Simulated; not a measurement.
**Calculated with an electronic-structure code: CeRh3, settings compared**

Launch command:

```bash
dft run input.yaml --threads 1 --pin off --max-ram 2560MiB --backend cpu --events-out ev --progress --plain --runs-dir out
```

Input:

```yaml
crystal:
  lattice:
    - [4.071219, 0.0, 0.0]
    - [0.0, 4.071219, 0.0]
    - [0.0, 0.0, 4.071219]
  atoms:
    - { symbol: Rh, position: [0.0, 0.5, 0.5] }
    - { symbol: Rh, position: [0.5, 0.0, 0.5] }
    - { symbol: Rh, position: [0.5, 0.5, 0.0] }
    - { symbol: Ce, position: [0.0, 0.0, 0.0] }
  symmetry: { tolerance: 0.0003 }
kpoints:
  mp_grid: { grid: [5, 5, 5], shift: [0, 0, 0] }
magnetization:
  spin_polarized: false
scf:
  occupations: { method: fermi_dirac }
hamiltonian:
  pseudopotentials: { kind: paw }
  xc: pbe
basis:
  ecutwfc: 420
output:
  forces: true
  stress: true
  eigenvalues: true
  write_density: true
  write_potential: true
  elf: true
  volumetric_format: npy
```

Origin of the cell: a database entry, scaled a little.

The smearing width isn't typed, so it takes its default of 0.1 eV.

Output of this run (shortened):

```
band count auto-derived: 42 (N_el = 63.0; filled up to band 32; 38 by the electrons, moments and atoms)
Pseudopotentials: kind: paw
Pseudopotential: Rh, paw, valence charge 17, recommended cutoff 420 eV (normal), Rh.paw
Pseudopotential: Ce, paw, valence charge 12, recommended cutoff 420 eV (normal), Ce.paw
Functional definition: PBE
  exchange = pbe_x(kappa = kappa, mu = beta*pi^2/3)
  correlation = pbe_c(beta = beta)
Crystal: 4 atoms, lattice volume = 67.480 Å³
Basis set: ecut = 420 eV, 1357 PW (Γ), exchange–correlation on 60×60×60 points (8 copies of the dense FFT grid, shifted against one another)
Bands: 42, of which v1, the nominal top of the filled ones, is band 32 counted from 1 (31 counted from 0)
Symmetry: 48 space group operations
Space group: Pm-3m (ITA 221), of the structure as read, at distance tolerance 1.2e-3 Å
[… 5 lines left out …]
Initial density: superposition of atomic densities (neutral atoms: chi_scale 0, normalization atom), corrected by the library's trained network
Functional: x = pbe(κ = 0.804, μ = 0.219515), c = pbe(β = 0.066725)
SCF iter   1: F=—  HF=-25786.759622 eV  Δρ=1.19e-2  dr2=9.42e-2
SCF iter   2: F=—  HF=-25786.755526 eV  Δρ=5.91e-3  dr2=2.26e-2
SCF iter   3: F=—  HF=-25786.754285 eV  Δρ=8.24e-4  dr2=4.11e-4
SCF iter   4: F=—  HF=-25786.754174 eV  Δρ=1.71e-4  dr2=2.58e-5
SCF iter   5: F=—  HF=-25786.754183 eV  Δρ=7.92e-5  dr2=7.25e-6
SCF iter   6: F=—  HF=-25786.754182 eV  Δρ=1.96e-5  dr2=3.54e-7
SCF iter   7: F=-25786.754182 eV  HF=-25786.754182 eV  Δρ=7.29e-6  dr2=2.18e-8
SCF 1 converged in 7 iterations: F = -25786.754182 eV  dr2 = 2.18e-8
SCF converged after 7 iterations
Free energy (F): -25786.754182 eV
Harris-Foulkes:  -25786.754182 eV  (|F-HF|=9.96e-9)
Internal energy: -25786.615219 eV  (E = F + TS)
E sigma→0 (E₀):  -25786.684700 eV
Entropy (-TS):   -0.138963 eV (-34.741 meV/atom)
Fermi energy:    19.476805 eV
--- Per-component energies (eV) ---
  E_band       = -307.244944
  E_kinetic    = 2103.950049
  E_local      = -5752.624985  (includes V_loc(G=0)·N_el)
  E_nonlocal   = 1017.782801
  E_hartree    = 2096.185759
  E_xc         = -893.415225
  E_vxc        = -1089.224351  (∫ρ·V_xc dr)
  E_paw        = -16238.384636  (= ΣΔE_a)
  E_vpaw       = -779.497855  (= ΣTr[D̂ρ^β])
  E_aug_tail   = 0.002579  (compensation charges beyond the density's cutoff)
  E_ewald      = -8120.111561
  E_smearing   = -0.138963  (= −TS)
  Σ components = -25786.754182   (vs F -25786.754182, Δ=0.00e0)
--- Forces (eV/Å), atoms counted from 1 ---
  atom   1  Rh     0.000000     0.000000     0.000000
  atom   2  Rh     0.000000    -0.000000     0.000000
  atom   3  Rh     0.000000     0.000000     0.000000
  atom   4  Ce    -0.000000     0.000000    -0.000000
  max |Σ_I F_I| component: 0.0 eV/Å
--- Stress (GPa, compression-positive) ---
       -1.095620       0.000000       0.000000
        0.000000      -1.095620       0.000000
        0.000000       0.000000      -1.095620
  P = ⅓ Tr σ = -1.0956 GPa (-10.956 kbar)
```

The same input was run again with these changes:

1. `hamiltonian.xc` pbe → r2scan
2. `hamiltonian.hubbard` default → { sites: [{ species: Rh, l: d, u_eff: 4.0 }], double_counting: fll }
3. `scf.algorithm` default → density_mixing
4. `basis.xc_grid` default → 2

| run | end | SCF iterations | P (GPa) | max force component (eV/Å) | moment (μB) | ΔE(σ→0) (meV/atom) |
| --- | --- | --- | --- | --- | --- | --- |
| base | converged | 7 | -1.10 | 0.000 | – | 0 |
| 1 | converged | 12 | -4.75 | 0.000 | – | – |
| 2 | converged | 15 | 1.02 | 0.000 | – | – |
| 3 | converged | 7 | -1.10 | 0.000 | – | 0.00 |
| 4 | converged | 7 | -1.10 | 0.000 | – | 0.00 |

Energies are compared only where functional, datasets, charge and starting cell are the same.

Caveats of the base run: f shells without a U or exact exchange are poorly placed; no spin polarisation, so a magnetic state may lie lower; no spin-orbit coupling, though heavy elements are present; the k mesh is coarse if the cell is a metal.

Run 1: the cutoff lies below the datasets' advice.

The base run took 2.5 s on 1 thread of Arm Neoverse V2, with other jobs on the host, peak memory 0.33 GiB, from the program's own first density.
